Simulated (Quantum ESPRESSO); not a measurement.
# MoP (P-6m2) in Quantum ESPRESSO: reference runs, part 2 of 2

Quantum ESPRESSO 7.5. Earlier steps stand in the parts before.

### 3 Single point, PBE (atoms moved at random, drawn with an rms of 0.05 Å)

The input, pw.in:

```
&CONTROL
  calculation = 'scf'
  prefix = 'pwscf'
  outdir = './tmp'
  pseudo_dir = './pseudo'
  tprnfor = .true.
  tstress = .true.
  disk_io = 'nowf'
/
&SYSTEM
  ibrav = 0
  nat = 2
  ntyp = 2
  ecutwfc = 60
  ecutrho = 440
  nbnd = 16
  occupations = 'smearing'
  smearing = 'fd'
  degauss = 0.00367493
/
&ELECTRONS
  conv_thr = 4d-10
  electron_maxstep = 120
  mixing_beta = 0.5
/
ATOMIC_SPECIES
Mo    95.9500 Mo_ONCV_PBE-1.0.oncvpsp.upf
P     30.9738 P.pbe-n-rrkjus_psl.1.0.0.UPF
CELL_PARAMETERS angstrom
   3.2230000000    0.0000000000    0.0000000000
  -1.6115000000    2.7911998764    0.0000000000
   0.0000000000    0.0000000000    3.1910000000
ATOMIC_POSITIONS crystal
Mo    -0.0042880000    0.0061000000    0.0014200000
P      0.3225830000    0.6739460000    0.4901150000
K_POINTS automatic
10 10 8 0 0 0
```

Potentials or basis: SSSP 1.3 efficiency PBE.

On the command line:

```bash
OMP_NUM_THREADS=1 pw.x -in pw.in > pw.out
```

pw.out:

```text
This program is part of the open-source Quantum ESPRESSO suite
     for quantum simulation of materials; please cite
         "P. Giannozzi et al., J. Phys.:Condens. Matter 21 395502 (2009);
         "P. Giannozzi et al., J. Phys.:Condens. Matter 29 465901 (2017);
         "P. Giannozzi et al., J. Chem. Phys. 152 154105 (2020);
     in publications or presentations arising from this work. More details at

     Subspace diagonalization in iterative solution of the eigenvalue problem:
     a serial algorithm will be used

     G-vector sticks info
     --------------------
     sticks:   dense  smooth     PW     G-vecs:    dense   smooth      PW
     Sum        1135     613    187                30227    12101    2063

     Using Slab Decomposition

     bravais-lattice index     =            0
     lattice parameter (alat)  =       6.0906  a.u.
     unit-cell volume          =     193.7201 (a.u.)^3
     number of atoms/cell      =            2
     number of atomic types    =            2
     number of electrons       =        19.00
     number of Kohn-Sham states=           16
     kinetic-energy cutoff     =      60.0000  Ry
     charge density cutoff     =     440.0000  Ry
     scf convergence threshold =      4.0E-10
     mixing beta               =       0.5000
     number of iterations used =            8  plain     mixing
     Exchange-correlation= PBE
                           (   1   4   3   4   0   0   0)

     celldm(1)=   6.090587  celldm(2)=   0.000000  celldm(3)=   0.000000
     celldm(4)=   0.000000  celldm(5)=   0.000000  celldm(6)=   0.000000

     crystal axes: (cart. coord. in units of alat)
               a(1) = (   1.000000   0.000000   0.000000 )
               a(2) = (  -0.500000   0.866025   0.000000 )
               a(3) = (   0.000000   0.000000   0.990071 )

     reciprocal axes: (cart. coord. in units 2 pi/alat)
               b(1) = (  1.000000  0.577350 -0.000000 )
               b(2) = (  0.000000  1.154701  0.000000 )
               b(3) = (  0.000000 -0.000000  1.010028 )

     PseudoPot. # 1 for Mo read from file:
     Mo_ONCV_PBE-1.0.oncvpsp.upf
     Pseudo is Norm-conserving, Zval = 14.0
     Generated using ONCVPSP code by D. R. Hamann
     Using radial grid of 1526 points,  6 beta functions with:
                l(1) =   0
                l(2) =   0
                l(3) =   1
                l(4) =   1
                l(5) =   2
                l(6) =   2

     PseudoPot. # 2 for P  read from file:
     P.pbe-n-rrkjus_psl.1.0.0.UPF
     Pseudo is Ultrasoft + core correction, Zval =  5.0
     Generated using "atomic" code by A. Dal Corso  v.5.1
     Using radial grid of 1147 points,  6 beta functions with:
                l(1) =   0
                l(2) =   0
                l(3) =   1
                l(4) =   1
                l(5) =   2
                l(6) =   2
     Q(r) pseudized with 0 coefficients

     atomic species   valence    mass     pseudopotential
     Mo               14.00    95.95000     Mo( 1.00)
     P                 5.00    30.97380     P ( 1.00)

     No symmetry found

   Cartesian axes

     site n.     atom                  positions (alat units)
         1        Mo     tau(   1) = (  -0.0073380   0.0052828   0.0014059  )
         2        P      tau(   2) = (  -0.0143900   0.5836544   0.4852488  )

     number of k points=   404  Fermi-Dirac smearing, width (Ry)=  0.0037

     Number of k-points >= 100: set verbosity='high' to print them.

     Dense  grid:    30227 G-vectors     FFT dimensions: (  45,  45,  45)

     Smooth grid:    12101 G-vectors     FFT dimensions: (  32,  32,  30)

     Initial potential from superposition of free atoms

     starting charge      18.9989, renormalised to      19.0000
     Starting wfcs are   14 randomized atomic wfcs +    2 random wfcs

     Self-consistent Calculation

     iteration #  1     ecut=    60.00 Ry     beta= 0.50
     Davidson diagonalization with overlap
     ethr =  1.00E-02,  avg # of iterations =  4.2

     Threshold (ethr) on eigenvalues was too large:
     Diagonalizing with lowered threshold

     Davidson diagonalization with overlap
     ethr =  1.19E-04,  avg # of iterations =  3.8

     total energy              =    -151.28777828 Ry
     estimated scf accuracy    <       0.02394899 Ry

     iteration #  2     ecut=    60.00 Ry     beta= 0.50
     Davidson diagonalization with overlap
     ethr =  1.26E-04,  avg # of iterations =  1.6

     total energy              =    -151.28908416 Ry
     estimated scf accuracy    <       0.00568710 Ry

     iteration #  3     ecut=    60.00 Ry     beta= 0.50
     Davidson diagonalization with overlap
     ethr =  2.99E-05,  avg # of iterations =  1.8

     total energy              =    -151.28986267 Ry
     estimated scf accuracy    <       0.00172195 Ry

     iteration #  4     ecut=    60.00 Ry     beta= 0.50
     Davidson diagonalization with overlap
     ethr =  9.06E-06,  avg # of iterations =  1.7

     total energy              =    -151.29005985 Ry
     estimated scf accuracy    <       0.00004221 Ry

     iteration #  5     ecut=    60.00 Ry     beta= 0.50
     Davidson diagonalization with overlap
     ethr =  2.22E-07,  avg # of iterations =  3.0

     total energy              =    -151.29006449 Ry
     estimated scf accuracy    <       0.00000237 Ry

     iteration #  6     ecut=    60.00 Ry     beta= 0.50
     Davidson diagonalization with overlap
     ethr =  1.25E-08,  avg # of iterations =  2.5

     total energy              =    -151.29006495 Ry
     estimated scf accuracy    <       0.00000008 Ry

     iteration #  7     ecut=    60.00 Ry     beta= 0.50
     Davidson diagonalization with overlap
     ethr =  4.20E-10,  avg # of iterations =  2.7

     total energy              =    -151.29006498 Ry
     estimated scf accuracy    <          4.2E-09 Ry

     iteration #  8     ecut=    60.00 Ry     beta= 0.50
     Davidson diagonalization with overlap
     ethr =  2.19E-11,  avg # of iterations =  2.5

     End of self-consistent calculation

     Number of k-points >= 100: set verbosity='high' to print the bands.

     the Fermi energy is    17.3110 ev

!    total energy              =    -151.29006498 Ry
     estimated scf accuracy    <          1.4E-10 Ry
     smearing contrib. (-TS)   =      -0.00032149 Ry
     internal energy E=F+TS    =    -151.28974349 Ry

     The total energy is F=E-TS. E is the sum of the following terms:
     one-electron contribution =     -30.02933770 Ry
     hartree contribution      =      25.37902109 Ry
     xc contribution           =     -20.23474484 Ry
     ewald contribution        =    -126.40468203 Ry

     convergence has been achieved in   8 iterations

     Forces acting on atoms (cartesian axes, Ry/au):

     atom    1 type  1   force =    -0.01281922    0.00203275   -0.01935760
     atom    2 type  2   force =     0.01281922   -0.00203275    0.01935760

     Total force =     0.032960     Total SCF correction =     0.000011

     Computing stress (Cartesian axis) and pressure

          total   stress  (Ry/bohr**3)                   (kbar)     P=       26.59
   0.00020569  -0.00006416   0.00001493           30.26       -9.44        2.20
  -0.00006416   0.00018753  -0.00000259           -9.44       27.59       -0.38
   0.00001493  -0.00000259   0.00014913            2.20       -0.38       21.94

=------------------------------------------------------------------------------=
   JOB DONE.
=------------------------------------------------------------------------------=
```

Hardware: 1 thread of Intel Xeon 6975P-C (Granite Rapids), shared host.

What came out:

```
Free energy            : -2058.4062 eV
Pressure               : 2.7 GPa
Largest force          : 0.599 eV/Å
Band gap on the k mesh : none (metal or under the smearing width)
```

Forces in eV/Å, atoms in the order of the input:
```
Mo  -0.330  0.052 -0.498
P    0.330 -0.052  0.498
```

Levels at points of the mesh, in eV from the Fermi level:
```tsv
k point	band 5	band 6	band 7	band 8	band 9	band 10	band 11	band 12	band 13	band 14
(0.00, 0.00, 0.00)	-13.91	-4.18	-3.32	-3.27	-0.67	0.23	0.33	4.06	4.27	5.62
(0.00, 0.00, -0.50)	-11.47	-7.82	-2.82	-2.62	-1.67	-1.64	1.34	2.85	3.11	7.94
(0.00, -0.50, 0.00)	-11.29	-7.23	-3.92	-3.72	-1.28	-0.39	1.74	2.38	4.64	6.19
(0.00, -0.50, -0.50)	-11.08	-6.14	-5.27	-4.43	-1.02	1.44	1.85	3.56	5.08	6.18
(0.50, -0.50, 0.00)	-11.25	-7.27	-3.99	-3.70	-1.26	-0.35	1.70	2.35	4.77	6.16
(-0.50, 0.00, 0.00)	-11.31	-7.21	-3.88	-3.73	-1.29	-0.42	1.76	2.39	4.56	6.21
(0.50, -0.50, -0.50)	-11.13	-6.09	-5.23	-4.38	-1.06	1.46	1.85	3.59	5.06	6.19
(-0.50, 0.00, -0.50)	-11.05	-6.17	-5.30	-4.46	-1.00	1.44	1.85	3.56	5.08	6.21
```
